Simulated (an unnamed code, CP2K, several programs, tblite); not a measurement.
Energy against volume for a 6-atom cell of RbAlF4 started from a crystallographic database, at fixed shape and fractional coordinates, computed by several methods (PBE and r2SCAN, where shown, with plane waves in the unnamed code); the cell shown is that of r2SCAN. With free coordinates or axes held, a curve is too stiff, and on another method's shape its minimum isn't the method's own volume. It is tetragonal, P4/mmm (No. 123); conventional cell a = 3.658 Å, c = 6.265 Å, 13.97 Å³ an atom. Rb has 8 F at 2.93 Å; Al has 6 F at 1.76–1.83 Å; F has 2 Al at 1.83 Å; F has 1 Al at 1.76 Å and 4 Rb at 2.93 Å. The values are computed, spin-unpolarised, and not measurements. Energies count from each curve's lowest point; fits are third-order Birch-Murnaghan.

```
Rb Al F
1.0
     3.65809    0.00000    0.00000
     0.00000    3.65809    0.00000
     0.00000    0.00000    6.26453
Rb Al F
1 1 4
Direct
  0.50000 0.50000 0.50000
  0.00000 0.00000 0.00000
  0.50000 0.00000 0.00000
  0.00000 0.50000 0.00000
  0.00000 0.00000 0.28140
  0.00000 0.00000 0.71860
```

PBE/DZVP (CP2K), on the shape of the cell shown:
```tsv
V (Å³/atom)	E (meV/atom)
12.295	125.93
13.133	47.03
13.972	8.18
14.810	0.00
15.648	13.61
```
V₀ = 14.67 Å³ an atom and B₀ = 78 GPa.

Q: PBE, on the shape of its own relaxed cell, gives
```
V (Å³/atom)  E (meV/atom)
     13.883         14.30
     14.327          3.42
     14.770          0.00
     15.213          2.95
     15.656         11.38
```
What equilibrium volume and bulk modulus follow?

A: V₀ = 14.77 Å³ an atom and B₀ = 77 GPa.

light PBE (260 eV, its own mesh), on the shape of the cell shown:
```
V (Å³/atom)  E (meV/atom)
     12.854         90.85
     13.413         52.59
     13.972         38.46
     14.530          0.00
     15.089         27.07
     15.648         45.07
```
The points scatter about a smooth fit, as a low cutoff and a light mesh can make them, so no fit is quoted.

PBE/SZV (CP2K), on the shape of the cell shown:
```
V (Å³/atom)  E (meV/atom)
     12.295        322.87
     13.133        177.88
     13.972         83.17
     14.810         27.38
     15.648          0.00
```
The lowest point is an end point, so the minimum isn't bracketed.

GFN2-xTB (tblite), on the shape of the cell shown, as a cluster of 108 atoms at the zone centre:

| V (Å³/atom) | E (meV/atom) |
| --- | --- |
| 12.295 | 302.47 |
| 13.133 | 182.50 |
| 13.972 | 95.58 |
| 14.810 | 36.89 |
| 15.648 | 0.00 |

The lowest point is an end point, so the minimum isn't bracketed.

Wall time of the runs, where recorded: PBE single point in the unnamed code (11 runs, 6 atoms), 0.55 to 1.9 s each on 2 threads. They ran on Arm Neoverse V2. The hosts were shared, and the unnamed code was a development build.
